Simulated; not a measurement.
What DFT gives for LaSe (Fm-3m)

Conventional cell: a = 6.021 Å, b = 6.021 Å, c = 6.021 Å, α = 90.00°, β = 90.00°, γ = 90.00°. Around La (atom 1) lie 6 Se at 3.01 Å. Se (atom 2) is surrounded by 6 La at 3.01 Å.

The program runs use the cell relaxed by PAW under their functional.

(1) What do its conduction electrons give? (PBEsol, all-electron LAPW, scalar-relativistic; a = 6.021 Å; k mesh 10×10×10, fine mesh 16×16×16, Fermi-Dirac smearing of 0.080 eV, basis error target 1 meV/atom)

(2) How stiff is it? (PBEsol, all-electron LAPW, scalar-relativistic; a = 6.020 Å; k mesh 12×12×12, strains of ±0.003, Fermi-Dirac smearing of 0.080 eV, basis error target 0.5 meV/atom)

(3) How does it vibrate? (PBEsol, all-electron LAPW, scalar-relativistic; a = 6.022 Å; k mesh 10×10×10, Fermi-Dirac smearing of 0.100 eV, basis error target 0.5 meV/atom; q mesh 2×2×2)

Results:

(1) Fermi-surface sums: N(E_F) = 0.68 states/eV/atom, ħω_p (r.m.s. of x, y, z) = 5.5 eV, Fermi speed = 0.62×10⁶ m/s.

(2) Elastic moduli (Hill averages, relaxed ions; θ_D from sound speeds over directions): B = 77.1 GPa, G = 35.5 GPa, C11 = 194 GPa, C44 = 17.4 GPa, ν = 0.300, θ_D = 237 K.

(3) Harmonic phonons by finite displacements (negative means unstable): highest mode = 187 cm⁻¹, lowest at L = 99.1 cm⁻¹, lowest at X = 66.2 cm⁻¹, highest at Γ = 187 cm⁻¹.

Caveats: these sums move with the mesh, by several per cent and more for small sheets (Fermi surface); responses of metals move with mesh and smearing (moduli, phonons); the softest shear constant rests on one k mesh, and a soft shear can herald a distortion on cooling (moduli).

Wall times, where recorded: PBEsol band structure (2 atoms), 1.9 min on one thread of Intel Xeon Platinum 8488C (Sapphire Rapids); PBEsol elastic-constant run (2 atoms), 4.7 min on one thread of Arm Neoverse V1; PBEsol phonon run, 24 min on one thread of Arm Neoverse V2. The times give a sense of scale, and aren't a controlled comparison. The hosts were shared, so the times are rough. The program was a development build.
